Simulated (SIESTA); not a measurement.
Set up this calculation in SIESTA 5.4.2, as the native input.

- Task: optical spectrum
- Functional: RPBE
- Potentials or basis: PseudoDojo 0.4 standard (PBE files)
- Basis: DZP (energy shift 0.002 Ry)
- Grid cutoff: 800 Ry
- Energy shift: 0.002 Ry
- k mesh: 8 × 8 × 8
- Occupations: fermi-dirac, width 0.05 eV
- Spin: no spin polarisation
- broadening (eV): 0.2 eV
- window to (eV): 40 eV
- Optical mesh offset: true

Crystal: HgS.

```
Hg S
1.0
     0.00000    2.92585    2.92585
     2.92585    0.00000    2.92585
     2.92585    2.92585    0.00000
Hg S
1 1
Direct
  0.00000 0.00000 0.00000
  0.75000 0.75000 0.75000
```

Measurements of this composition are mostly on another form, of space group No. 152.

One way to write it, as run:

HgS.fdf

```
SystemName                      Metacinnabar
SystemLabel                     HgS
NumberOfSpecies                 2
NumberOfAtoms                   2
%block ChemicalSpeciesLabel
  1  80 Hg
  2  16 S
%endblock ChemicalSpeciesLabel

LatticeConstant                 1.0 Ang
%block LatticeVectors
     0.0000000000     2.9258500000     2.9258500000
     2.9258500000     0.0000000000     2.9258500000
     2.9258500000     2.9258500000     0.0000000000
%endblock LatticeVectors
AtomicCoordinatesFormat         Fractional
%block AtomicCoordinatesAndAtomicSpecies
     0.0000000000     0.0000000000     0.0000000000  1  Hg
     0.7500000000     0.7500000000     0.7500000000  2  S
%endblock AtomicCoordinatesAndAtomicSpecies

%block kgrid.MonkhorstPack
    8   0   0  0.0
    0   8   0  0.0
    0   0   8  0.0
%endblock kgrid.MonkhorstPack
XC.Functional                   GGA
XC.Authors                      RPBE
PAO.BasisSize                   DZP
PAO.EnergyShift                 0.002 Ry
Mesh.Cutoff                     800 Ry
OccupationFunction              FD
ElectronicTemperature           0.05 eV
MaxSCFIterations                120
SCF.MustConverge                false
SCF.Mixer.Method                Pulay
SCF.Mixer.Weight                0.25
SCF.Mixer.History               8
SCF.DM.Tolerance                5.0e-05
SCF.H.Tolerance                 1.0e-03 eV
WriteForces                     true
Charge.Mulliken                 end
OpticalCalculation              true
Optical.Energy.Minimum          0.0 eV
Optical.Energy.Maximum          40 eV
Optical.Broaden                 0.2 eV
%block Optical.Mesh
  8 8 8
%endblock Optical.Mesh
Optical.OffsetMesh              true
Optical.PolarizationType        polycrystal
```

Potentials or basis: PseudoDojo 0.4 standard (PBE files), DZP (energy shift 0.002 Ry).

The run is started by

```sh
$ siesta < HgS.fdf > HgS.out 2>&1
```

Results of the run:

| Item | Value |
| --- | --- |
| Pressure | 7.8 GPa |
| Band gap on the k mesh | none (metal or under the smearing width) |

Caveat: the basis holds too few empty states to meet the f-sum rule, so the spectrum is short of weight at high energy; semicore shells carry a single zeta, which can move pressures by several GPa and volumes by a few percent; the valence orbitals were made in a potential fitted to the semicore shell under them, which widens gaps by tenths of an eV or more; spectra need much finer meshes, so this one isn't converged; independent-particle spectra lack excitons; the intraband (Drude) part of a metal's response may be missing; the potentials were made for another functional, which shifts forces and pressure; the basis of atomic orbitals isn't converged, which shifts pressures, moduli and gaps.

Wall time 40 s on 1 thread of Arm Neoverse V1, with other jobs on the host, peak memory 0.38 GiB.
